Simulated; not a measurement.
Run on Fe (Fmmm) — spin–orbit coupling, moments along [001]

Level of theory: DFT, PBE, all-electron LAPW, Dirac equation with spin-orbit coupling.

Command: `dft run input.yaml --threads 4 --pin off --max-ram 8192MiB --backend cpu --events-out ev --progress --plain --runs-dir out`

The folder start holds the state saved by an earlier run of the same cell, from which the iterations begin.

```yaml
crystal:
  lattice:
    - [1.7000753688, -1.7262356591, 0.0]
    - [1.7000753688, 1.7262356591, 0.0]
    - [0.0, 0.0, 3.7097032485]
  atoms:
    - { symbol: Fe, position: [0.5, 0.5, 0.5], spin: 1.6, spin_axis: [0.0, 0.0, -1.0] }
    - { symbol: Fe, position: [0.0, 0.0, 0.0], spin: 1.6, spin_axis: [0.0, 0.0, 1.0] }
magnetization:
  noncollinear: true
  spin_orbit: true
kpoints:
  mp_grid: { grid: [10, 10, 7] }
scf:
  occupations: { method: fermi_dirac, width: 0.05 }
  convergence: { dr2_threshold: 1.0e-08 }
  max_iter: 60
  lower_state_search: "off"
hamiltonian:
  xc: pbe
  pseudopotentials: { kind: all_electron, lapw: { basis_error: 0.00025 } }
output:
  eigenvalues: false
  hubbard: { sites: [{ species: Fe, l: d }] }
checkpoint:
  write: state
  compress: false
  write_every: 100000
  read: start
```

Log:

```
Warning: checkpoint.read: spin treatment differs: saved collinear, current noncollinear; the saved charge density seeds this run and the saved magnetisation is carried along the axis that this deck's starting moments share; the saved density holds an absolute magnetisation of 3.4e0 μB; saved orbitals and DFT+U occupations are not carried
settings of this run that can trade accuracy for cost: output.eigenvalues: false. Do not mix this run's numbers with those of runs without the same settings; the input reference describes each key
Fe: projections on atomic orbitals take those of the free atom 1s2 2s2 2p6 3s2 3p6 3d6 4s2, of charge +0.00 (hamiltonian.pseudopotentials.projection_atoms)
LAPW: plane waves up to 9.930 Å⁻¹, error target 2.5e-4 eV per atom; Dirac's equation on spinors; Fe in spheres of 1.211 Å, 16 of its electrons in bands (how accurate: hamiltonian.pseudopotentials.lapw.basis_error, Limitations)
Engine: dft
Pseudopotentials: kind: all_electron
Pseudopotential: Fe, LAPW, valence charge 16, lapw/all_electron/dirac/gaussian/Fe, Dirac's equation, gaussian nucleus
Functional definition: PBE
  parameter kappa = 0.804
  parameter beta = 0.06672455060314922
  exchange = pbe_x(kappa = kappa, mu = beta*pi^2/3)
  correlation = pbe_c(beta = beta)
Crystal: 2 atoms, lattice volume = 21.774 Å³
Basis set: ecut = 375.69971580263064 eV, 351 PW (Γ), exchange–correlation at level 2
Bands: 40, of which v1, the nominal top of the filled ones, is band 32 counted from 1 (31 counted from 0)
Symmetry: 8 space group operations + 8 with time reversal
Magnetic group: BNS 66.500 (UNI 598), of the structure as read, at distance tolerance 2.8e-5 Å
k-points: 124 of 700
Non-local potential: Fe, projectors of the file, none
Initial density: read from a saved state, or passed on in memory by an earlier SCF of this step, an earlier step, the calling program or the single point that the run made first
Starting moments: Σ|m| = 3.2 μB on 2 of 2 sites; this step starts from the density that it was given
Initial wavefunctions: plane waves of lowest kinetic energy (no species holds an atomic orbital)
Functional: x = pbe(κ = 0.804, μ = 0.2195149727645171), c = pbe(β = 0.06672455060314922)
[...]
Free energy (F): -69269.461398 eV
Harris-Foulkes:  -69269.461398 eV  (|F-HF|=1.06e-9)
Internal energy: -69269.439880 eV  (E = F + TS)
E sigma→0 (E₀):  -69269.450639 eV
Entropy (-TS):   -0.021518 eV (-10.759 meV/atom)
Fermi energy:    19.872907 eV
--- Per-component energies (eV) ---
  E_band       = -394.790512
  E_kinetic    = 70228.360934
  E_xc         = -3044.214495
  E_electrostatic = -136453.586320  (all electrons and nuclei)
  E_smearing   = -0.021518  (= −TS)
  E_closure    = 0.000000  (closes the sum)
  E_atoms      = -69251.417629  (free atoms, spherical and without spin; not in F)
  Σ components = -69269.461398   (vs F -69269.461398, Δ=0.00e0)
  Basis errors (estimates in eV, not in F): energy 6.2e-5 per atom: plane waves 5.1e-5 (2.7e-5 summed), levels above the bands 5.8e-15, relativity 4.2e-9, radial functions 1.0e-5, core shells 8.4e-9; eigenvalues (radial functions only) 1.6e-7; not estimated: angular momenta, meshes, grids; target (lapw.basis_error) 2.5e-4; muffin-tin radii Fe 1.211 Å
--- Occupation matrices: 2 shells (Löwdin-built; ε = 2.00e-2, provisional) ---
  Fe0 d_3D: site group D2h (mmm)
  Fe0 d_3D spinor Tr n = 6.8510  λ = 0.371 0.489 0.509 0.556 0.695 0.755 0.836 0.852 0.858 0.930  [x2-y2 0.99 (Eg 1.00) E1/2g(1.00) | yz 0.88 (T2g 1.00) E1/2g(1.00) | xz 0.88 (T2g 1.00) E1/2g(1.00) | z2 1.00 (Eg 1.00) E1/2g(1.00) | xy 1.00 (T2g 1.00) E1/2g(1.00) | xy 1.00 (T2g 1.00) E1/2g(1.00) | 3× xz 0.33 (T2g 0.67) E1/2g(1.00) | x2-y2 1.00 (Eg 1.00) E1/2g(1.00)]
  Fe1 d_3D: site group D2h (mmm)
  Fe1 d_3D spinor Tr n = 6.8510  λ = 0.371 0.489 0.509 0.556 0.695 0.755 0.836 0.852 0.858 0.930  [x2-y2 0.99 (Eg 1.00) E1/2g(1.00) | yz 0.88 (T2g 1.00) E1/2g(1.00) | xz 0.88 (T2g 1.00) E1/2g(1.00) | z2 1.00 (Eg 1.00) E1/2g(1.00) | xy 1.00 (T2g 1.00) E1/2g(1.00) | xy 1.00 (T2g 1.00) E1/2g(1.00) | 3× xz 0.33 (T2g 0.67) E1/2g(1.00) | x2-y2 1.00 (Eg 1.00) E1/2g(1.00)]
  Tr n, λ and their labels are of the run-group-symmetrised matrices; stabiliser: 16 of 32 elements of G0×{1,Θ} (closed), max defect 1.1e-15 at τ = 4.2e-3
settings of this run that can trade accuracy for cost: output.eigenvalues: false. Do not mix this run's numbers with those of runs without the same settings; the input reference describes each key
```

occupations.tsv:

```
# site	symbol	l	channel	k	occupation	cluster	real_ylm_label	real_ylm_weight	cubic_label	cubic_weight	pseudocubic_irrep	site_irrep	w_site_irrep	cell_site_irrep	w_cell_site_irrep
# projection_atom_Fe: 1s2 2s2 2p6 3s2 3p6 3d6 4s2
# site_irrep/w_site_irrep = the cluster's dominant irrep under the shell's site group (Mulliken, in the setting of the per-shell frame z, x; double-valued rows on a spinor block under rep=spin_orbital) and its weight, the cluster's purity; - without a site group
# cell_site_irrep/w_cell_site_irrep = the same under the site's group on the run's cell, the crystal's operations that keep its lattice, with its own per-shell comment where it differs; - as there, and where that group is no smaller or either group is refused
# basis = Löwdin-built
# labels = run-group-symmetrised matrices
# epsilon = 0.02 provisional = true under_converged = false
# stabiliser = 16/32 closed max_defect = 1.1349e-15 tolerance = 0.0042426
# site 0 Fe l=2_3D: orbit=0, site group D2h (mmm), |G|=8, z=[0.000000, 0.000000, 1.000000], x=[1.000000, 0.000000, 0.000000], rep=spin_orbital
0	Fe	2_3D	spinor	0	0.371344	0	x2-y2	0.9944	x2-y2	0.9944	Eg	E1/2g	1.0000	-	-
0	Fe	2_3D	spinor	1	0.488731	1	yz	0.8848	yz	0.8848	T2g	E1/2g	1.0000	-	-
0	Fe	2_3D	spinor	2	0.509380	2	xz	0.8845	xz	0.8845	T2g	E1/2g	1.0000	-	-
0	Fe	2_3D	spinor	3	0.555542	3	z2	0.9959	z2	0.9959	Eg	E1/2g	1.0000	-	-
0	Fe	2_3D	spinor	4	0.695072	4	xy	0.9971	xy	0.9971	T2g	E1/2g	1.0000	-	-
0	Fe	2_3D	spinor	5	0.754691	5	xy	0.9968	xy	0.9968	T2g	E1/2g	1.0000	-	-
0	Fe	2_3D	spinor	6	0.835972	6	xz	0.3334	xz	0.3334	T2g	E1/2g	1.0000	-	-
0	Fe	2_3D	spinor	7	0.852139	6	xz	0.3334	xz	0.3334	T2g	E1/2g	1.0000	-	-
0	Fe	2_3D	spinor	8	0.857994	6	xz	0.3334	xz	0.3334	T2g	E1/2g	1.0000	-	-
0	Fe	2_3D	spinor	9	0.930095	7	x2-y2	0.9977	x2-y2	0.9977	Eg	E1/2g	1.0000	-	-
# Tr n = 6.850959
# site 1 Fe l=2_3D: orbit=0, site group D2h (mmm), |G|=8, z=[0.000000, 0.000000, 1.000000], x=[1.000000, 0.000000, 0.000000], rep=spin_orbital
1	Fe	2_3D	spinor	0	0.371344	0	x2-y2	0.9944	x2-y2	0.9944	Eg	E1/2g	1.0000	-	-
1	Fe	2_3D	spinor	1	0.488731	1	yz	0.8848	yz	0.8848	T2g	E1/2g	1.0000	-	-
1	Fe	2_3D	spinor	2	0.509380	2	xz	0.8845	xz	0.8845	T2g	E1/2g	1.0000	-	-
1	Fe	2_3D	spinor	3	0.555542	3	z2	0.9959	z2	0.9959	Eg	E1/2g	1.0000	-	-
1	Fe	2_3D	spinor	4	0.695072	4	xy	0.9971	xy	0.9971	T2g	E1/2g	1.0000	-	-
1	Fe	2_3D	spinor	5	0.754691	5	xy	0.9968	xy	0.9968	T2g	E1/2g	1.0000	-	-
1	Fe	2_3D	spinor	6	0.835972	6	xz	0.3334	xz	0.3334	T2g	E1/2g	1.0000	-	-
1	Fe	2_3D	spinor	7	0.852139	6	xz	0.3334	xz	0.3334	T2g	E1/2g	1.0000	-	-
1	Fe	2_3D	spinor	8	0.857994	6	xz	0.3334	xz	0.3334	T2g	E1/2g	1.0000	-	-
1	Fe	2_3D	spinor	9	0.930095	7	x2-y2	0.9977	x2-y2	0.9977	Eg	E1/2g	1.0000	-	-
# Tr n = 6.850959
```

Site moments (μB): Fe1 (0.00, 0.00, -1.62); Fe2 (0.00, 0.00, 1.62). Cell moment 0.00 μB.

The runs typed with the search for lower states off end where their start leads. These are results for the start and cell typed. The real compound can order otherwise, in a larger cell, or not at all, since semilocal functionals at zero temperature often overstate magnetism.

It took 110 s on 4 threads of Arm Neoverse V1, on a shared host, peak memory 1.1 GiB.
